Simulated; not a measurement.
Here is a calculation.

File input.yaml:

```yaml
crystal:
  lattice:
    - [2.4377, -1.40705, 0.0]
    - [2.4377, 1.40705, 0.0]
    - [-1.6073222799, 0.0, 4.5253057372]
  atoms:
    - { symbol: Ni, position: [0.0, 0.0, 0.0], spin: 1.5 }
    - { symbol: O, position: [0.262, 0.262, 0.769] }
    - { symbol: O, position: [0.738, 0.738, 0.231] }
hamiltonian:
  xc: pbesol
  pseudopotentials: { kind: paw }
magnetization:
  spin_polarized: true
  initial_magnetization: 1.5
  spin_locking: { lock_magnetization: hard }
kpoints:
  mp_grid: { grid: [9, 9, 5] }
scf:
  occupations: { method: fermi_dirac, width: 0.05 }
  lower_state_search: "off"
output:
  forces: true
  stress: true
  eigenvalues: true
```

Potentials or basis: built-in PAW.

Run with:

```console
$ dft run input.yaml --threads 2 --pin off --max-ram 5632MiB --backend cpu --events-out ev --progress --plain --runs-dir out
```

Question: Estimate the pressure.

Answer: -9.7 GPa.

Question: Estimate the largest force.

Answer: 1.440 eV/Å.

Forces in eV/Å, atoms in the order of the input:
```
Ni   0.000  0.000  0.000
O    0.098  0.000  1.437
O   -0.098  0.000 -1.437
```

Caveat: the pressure holds a Pulay correction of +0.9 GPa for the finite cutoff; the total moment is fixed, so each spin has its own Fermi level; a cell with one magnetic atom can't hold antiferromagnetic order, which such compounds often take; the PAW data sets come from PBE, with cores solved anew for the run's functional, which leaves a small shift of forces and pressure; forces of over 1 eV/Å show positions far from the minimum, so gaps and moduli don't describe the material at rest; the thresholds are loose for stress.

Run time: the PBEsol single point behind this (3 atoms in its input) took 16 s on 2 threads of AMD EPYC (Zen 3), with a peak memory of 0.41 GiB. The host was shared with other jobs. The program was a development build.
